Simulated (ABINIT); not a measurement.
BaP2Rh2:

```
Ba Rh P
1.0
    -1.97503    1.97503    6.39543
     1.97503   -1.97503    6.39543
     1.97503    1.97503   -6.39543
Ba Rh P
1 2 2
Direct
  0.00000 0.00000 0.00000
  0.25000 0.75000 0.50000
  0.75000 0.25000 0.50000
  0.34907 0.34907 0.00000
  0.65093 0.65093 0.00000
```

The cell is a database's computed one.

Base run:

```yaml
Program: ABINIT 10.8.3 (patched build)
Functional: LDA
Potentials_or_basis: JTH PAW LDA v2.0
Cutoff: 544 eV
k_mesh: 7 × 7 × 7
Occupations: fermi-dirac, width 0.05 eV
Spin: no spin polarisation
```

Its results: band gap on the k mesh none (metal or under the smearing width); pressure -5.6 GPa; largest force 0.147 eV/Å.

Question: After a change of settings the same cell gave: band gap on the k mesh none (metal or under the smearing width); pressure -2.8 GPa; largest force 0.107 eV/Å. Which change was it?
A. k mesh from 7 × 7 × 7 to 4 × 4 × 4
B. k mesh from 7 × 7 × 7 to 5 × 5 × 5
C. functional from LDA to PBEsol; potentials or basis from JTH PAW LDA v2.0 to JTH PAW PBE v2.0

Answer: C.

Caveats: this set's barium file shifts pressures by 1.5 GPa and gaps by 0.1 eV against other sets; the PAW data sets were made with another functional, which shifts forces and pressure a little (some runs).

Runs at the PBE level aren't shown here.

Wall time of the runs with 5 atoms in the input: LDA single point (3 runs), 2 to 6.8 min each; PBEsol single point, 7.4 min. They ran on one thread of Arm Neoverse V1. Launch command: `abinit run.abi > log 2>&1`. This isn't a like-for-like benchmark. The hosts were shared with other jobs.
